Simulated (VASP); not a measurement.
Crystal: GdCu2Si2.

```
CELL_PARAMETERS angstrom
-1.96100 1.96100 4.99650
1.96100 -1.96100 4.99650
1.96100 1.96100 -4.99650
ATOMIC_POSITIONS crystal
Gd 0.00000 0.00000 0.00000
Si 0.36800 0.36800 0.00000
Si 0.63200 0.63200 0.00000
Cu 0.75000 0.25000 0.50000
Cu 0.25000 0.75000 0.50000
```

Base run:

* Program: VASP 6.6.1
* Functional: PBEsol
* Potentials or basis: VASP PAW PBE potentials, release 64 (Gd, Si, Cu)
* Cutoff: 520 eV
* k mesh: 12 × 12 × 12
* Occupations: fermi-dirac, width 0.05 eV
* Spin: collinear spin, ferromagnetic start
* Starting moments: [7.0, 0.0, 0.0, 0.0, 0.0] μB
* Hubbard terms: Gd f U = 6.0 eV

Its results: band gap on the k mesh none (metal or under the smearing width); pressure 3.4 GPa; net moment 7.09 μB per cell; site moments Gd +6.91; Si -0.02; Cu -0.01 μB; largest force 1.990 eV/Å.

Problem. The run is repeated on the same cell with these changes: functional from PBEsol to LDA. What comes out?

Solution. Band gap on the k mesh none (metal or under the smearing width); pressure 0.2 GPa; net moment 7.08 μB per cell; site moments Gd +6.92; Si -0.02; Cu -0.01 μB; largest force 1.814 eV/Å.

LDA binds more tightly than PBEsol, so the same cell stands under less pressure.

Caveats: the PAW data sets were made with another functional, which shifts forces and pressure a little; spin-orbit coupling is left out, which moves the levels of the heavy elements.

Time and hardware: of two timed runs behind this (inputs of 5 atoms), the shorter needed 20 min of wall time and the longer 31 min, on one MPI rank of Intel Xeon 6975P-C (Granite Rapids). Launch command: `mpirun -np 1 vasp_std > vasp.out`. The hosts were shared, so the times are rough.
